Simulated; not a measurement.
The cell is COD entry 1522718, as deposited and not checked against the literature; nothing was relaxed.

An input for TaGa₃: DFT, PBE, PAW with the program's default frozen-core files, scalar-relativistic.

Command: `dft run input.yaml --threads 1 --pin off --max-ram 4096MiB --backend cpu --events-out ev --progress --plain --runs-dir out` The run took 60 s on 1 thread of Intel(R) Xeon(R) Platinum 8488C (Sapphire Rapids), with other jobs on the host, peak memory 0.72 GiB.

```yaml
crystal:
  lattice:
    - [-1.898, 1.898, 4.352]
    - [1.898, -1.898, 4.352]
    - [1.898, 1.898, -4.352]
  atoms:
    - { symbol: Ta, position: [0.0, 0.0, 0.0] }
    - { symbol: Ga, position: [0.75, 0.25, 0.5] }
    - { symbol: Ga, position: [0.25, 0.75, 0.5] }
    - { symbol: Ga, position: [0.5, 0.5, 0.0] }
kpoints:
  mp_grid: { grid: [14, 14, 14] }
  band_path:
    path:
      - [0.0, 0.0, 0.0]
      - [0.0, 0.0, 0.5]
      - [0.25, 0.25, 0.25]
      - [0.0, 0.5, 0.0]
      - [0.0, 0.0, 0.0]
      - [0.5, 0.5, -0.5]
      - [0.2975504522, 0.7024495478, -0.2975504522]
      - [-0.2975504522, 0.2975504522, 0.2975504522]
      - [0.0, 0.0, 0.0]
    npoints: 14
scf:
  occupations: { method: fermi_dirac, width: 0.05 }
hamiltonian:
  xc: pbe
  pseudopotentials: { kind: paw }
output:
  forces: true
  stress: true
  eigenvalues: true
  efg: { contact_densities: true }
  populations: true
  bader: true
  dos: { projected: true, de: 0.2, e_range: [-14, 8] }
  write_density: true
  write_potential: true
  elf: true
  volumetric_format: npy
```

Set-up and iterations as logged by the program (the results part is left out, to be predicted):

```
Engine: dft
Pseudopotentials: kind: paw
Pseudopotential: Ta, paw, valence charge 13, recommended cutoff 420 eV (normal)
Pseudopotential: Ga, paw, valence charge 13, recommended cutoff 420 eV (normal)
Functional definition: PBE
  parameter kappa = 0.804
  parameter beta = 0.06672455060314922
  exchange = pbe_x(kappa = kappa, mu = beta*pi^2/3)
  correlation = pbe_c(beta = beta)
Crystal: 4 atoms, lattice volume = 62.711 Å³
Basis set: ecut = 420 eV, 1227 PW (Γ), exchange–correlation on 72×72×72 points (8 copies of the dense FFT grid, shifted against one another)
Bands: 32, of which v1, the nominal top of the filled ones, is band 26 counted from 1 (25 counted from 0)
Symmetry: 16 space group operations
Space group: I4/mmm (ITA 139), of the structure as read, at distance tolerance 4.0e-5 Å
k-points: 244 of 2744
Non-local potential: Ta, projectors of the file, l = 0: 3, l = 1: 2, l = 2: 2, l = 3: 1
Non-local potential: Ga, projectors of the file, l = 0: 2, l = 1: 2, l = 2: 3, l = 3: 1
PAW form: soft (Blöchl's): semilocal exchange-correlation on the pseudo side does not see the compensation charge
PAW one-centre angular grid: Ta, 590 points (default); XC on 64 Gauss nodes
PAW one-centre angular grid: Ga, 590 points (default); XC on 64 Gauss nodes
Initial density: superposition of atomic densities (neutral atoms: chi_scale 0, normalization atom), corrected by the library's trained network
Initial wavefunctions: pseudopotential atomic-orbital guess
Functional: x = pbe(κ = 0.804, μ = 0.2195149727645171), c = pbe(β = 0.06672455060314922)
SCF iter   1: F=—  HF=-21281.954497 eV  |F-HF|=—  |Δ(HF+E_count)|=         —  Δρ=3.55e-3  dr2=1.28e-2  ethr=1.77e-3  ⟨swp⟩=6.0  Hψ=34930  notcnv=0  defer=1
SCF iter   2: F=—  HF=-21281.952932 eV  |F-HF|=—  |Δ(HF+E_count)|=   1.57e-3  Δρ=1.67e-3  dr2=2.02e-3  ethr=2.45e-5  ⟨swp⟩=1.2  Hψ=9984  notcnv=0  defer=5
SCF iter   3: F=—  HF=-21281.952720 eV  |F-HF|=—  |Δ(HF+E_count)|=   2.11e-4  Δρ=5.19e-4  dr2=2.68e-4  ethr=3.88e-6  ⟨swp⟩=2.1  Hψ=11389  notcnv=0  defer=5
SCF iter   4: F=—  HF=-21281.952649 eV  |F-HF|=—  |Δ(HF+E_count)|=   7.17e-5  Δρ=2.16e-4  dr2=4.42e-5  ethr=5.14e-7  ⟨swp⟩=2.0  Hψ=12797  notcnv=0  defer=5
SCF iter   5: F=—  HF=-21281.952634 eV  |F-HF|=—  |Δ(HF+E_count)|=   1.47e-5  Δρ=4.51e-5  dr2=1.58e-6  ethr=8.49e-8  ⟨swp⟩=2.4  Hψ=12416  notcnv=0  defer=5
SCF iter   6: F=—  HF=-21281.952634 eV  |F-HF|=—  |Δ(HF+E_count)|=   5.87e-9  Δρ=1.11e-5  dr2=6.77e-8  ethr=1.92e-10  ⟨swp⟩=8.5  Hψ=57264  notcnv=0
SCF iter   7: F=-21281.952634 eV  HF=-21281.952634 eV  |F-HF|=6.74e-8  |Δ(HF+E_count)|=   2.53e-8  Δρ=7.36e-6  dr2=2.59e-8  ethr=1.30e-10  ⟨swp⟩=8.2  Hψ=50302  notcnv=0
```

Q: What pressure will this run report?

A: 3.12 GPa (positive in compression).

Q: Is there a band gap?

A: none: bands cross the Fermi level, a metal.
